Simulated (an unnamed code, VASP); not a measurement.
# One calculation of MgO2, two programs

File INCAR:

```
SYSTEM = MgO2
PREC     = Accurate       ! precision mode
ENCUT    = 520            ! plane-wave cutoff, eV
EDIFF    = 1E-6           ! SCF threshold, eV
ISMEAR   = -1             ! smearing method
SIGMA    = 0.05           ! smearing width, eV
LREAL    = .FALSE.        ! projectors in reciprocal space
LASPH    = .TRUE.         ! aspherical terms in the spheres
NELM     = 100            ! most SCF steps
ALGO     = Normal         ! electronic algorithm
ISIF     = 2              ! what is computed and relaxed
LWAVE    = .FALSE.        ! write WAVECAR
LCHARG   = .FALSE.        ! write CHGCAR
GGA      = PE             ! functional
```

KPOINTS

```
regular mesh
0
G
  6 6 6
  0 0 0
```

Contents of POSCAR:

```
MgO2
1.0
    4.8286124700      0.0000000000      0.0000000000
    0.0000000000      4.8286124700      0.0000000000
    0.0000000000      0.0000000000      4.8286124700
Mg O
4 8
Direct
    0.0000000000      0.0000000000      0.0000000000
    0.5000000000      0.0000000000      0.5000000000
    0.5000000000      0.5000000000      0.0000000000
    0.0000000000      0.5000000000      0.5000000000
    0.5894244400      0.9105755600      0.0894244400
    0.9105755600      0.0894244400      0.5894244400
    0.0894244400      0.5894244400      0.9105755600
    0.4105755600      0.4105755600      0.4105755600
    0.5894244400      0.5894244400      0.5894244400
    0.9105755600      0.4105755600      0.0894244400
    0.0894244400      0.9105755600      0.4105755600
    0.4105755600      0.0894244400      0.9105755600
```

KPOINTS_OPT

```
path GXMGRX,MR
10
line-mode
reciprocal
 0.0000000000  0.0000000000  0.0000000000  G
 0.0000000000  0.5000000000  0.0000000000  X

 0.0000000000  0.5000000000  0.0000000000  X
 0.5000000000  0.5000000000  0.0000000000  M

 0.5000000000  0.5000000000  0.0000000000  M
 0.0000000000  0.0000000000  0.0000000000  G

 0.0000000000  0.0000000000  0.0000000000  G
 0.5000000000  0.5000000000  0.5000000000  R

 0.5000000000  0.5000000000  0.5000000000  R
 0.0000000000  0.5000000000  0.0000000000  X

 0.5000000000  0.5000000000  0.0000000000  M
 0.5000000000  0.5000000000  0.5000000000  R
```

File input.yaml:

```yaml
crystal:
  lattice:
    - [4.82861247, 0.0, 0.0]
    - [0.0, 4.82861247, 0.0]
    - [0.0, 0.0, 4.82861247]
  atoms:
    - { symbol: Mg, position: [0.0, 0.0, 0.0] }
    - { symbol: Mg, position: [0.5, 0.0, 0.5] }
    - { symbol: Mg, position: [0.5, 0.5, 0.0] }
    - { symbol: Mg, position: [0.0, 0.5, 0.5] }
    - { symbol: O, position: [0.58942444, 0.91057556, 0.08942444] }
    - { symbol: O, position: [0.91057556, 0.08942444, 0.58942444] }
    - { symbol: O, position: [0.08942444, 0.58942444, 0.91057556] }
    - { symbol: O, position: [0.41057556, 0.41057556, 0.41057556] }
    - { symbol: O, position: [0.58942444, 0.58942444, 0.58942444] }
    - { symbol: O, position: [0.91057556, 0.41057556, 0.08942444] }
    - { symbol: O, position: [0.08942444, 0.91057556, 0.41057556] }
    - { symbol: O, position: [0.41057556, 0.08942444, 0.91057556] }
hamiltonian:
  xc: pbe
  pseudopotentials: { kind: paw }
kpoints:
  mp_grid: { grid: [6, 6, 6] }
  band_path:
    path:
      - [[0.0, 0.0, 0.0], [0.0, 0.5, 0.0], [0.5, 0.5, 0.0], [0.0, 0.0, 0.0], [0.5, 0.5, 0.5], [0.0, 0.5, 0.0]]
      - [[0.5, 0.5, 0.0], [0.5, 0.5, 0.5]]
    npoints: 10
scf:
  occupations: { method: fermi_dirac, width: 0.05 }
  n_extra_bands: 30
output:
  forces: true
  stress: true
  eigenvalues: true
  fatbands: false
```

The cell is a database's computed one.

Alike in both runs: task band structure; functional PBE; k mesh 6 × 6 × 6; occupations fermi-dirac, width 0.05 eV; no spin polarisation.

```csv
,VASP,unnamed code
version,VASP 6.6.1,unnamed code
potentials or method,"VASP PAW PBE potentials, release 54 (Mg, O)",unnamed-code PAW
plane-wave cutoff (eV),520,420
valence electrons in the cell,56,88
```

```tsv
	VASP	unnamed code	unnamed code less VASP
gap on the k mesh at the Fermi level (eV)	3.95	3.98	+0.029
least direct gap on the mesh (eV)	4.08	4.11	+0.028
gap along the band path (eV)	3.94	3.97	+0.032
pressure (GPa)	5.3	5.6	+0.28
rms of the force components (eV/Å)	0.041	0.038	-0.0023
```

Atom by atom the forces differ by 0.079 eV/Å (rms over components). With one functional, cell and mesh, what is left measures potentials, basis and numerics. The two sets of potentials don't hold the same shells in valence.

Caveats: the pressure holds a Pulay correction of +0.9 GPa for the finite cutoff (unnamed code). As with any semilocal functional, this PBE gap is likely too small.

How long it took:

|  | VASP | unnamed code |
| --- | --- | --- |
| wall time | not given | 2 s |
| run on | 1 core | 4 threads |
| processor | Intel Xeon Platinum 8488C (Sapphire Rapids) | AMD EPYC 9R45 (Zen 5) |
| launch command | `mpirun -np 1 vasp_std > vasp.out` | `dft run input.yaml --threads 4 --pin off --max-ram 11264MiB --backend cpu --events-out ev --progress --plain --runs-dir out` |

Each run was timed once on a host shared with other jobs, which can slow it. A run may also have computed things that aren't shown. The unnamed code was a development build.
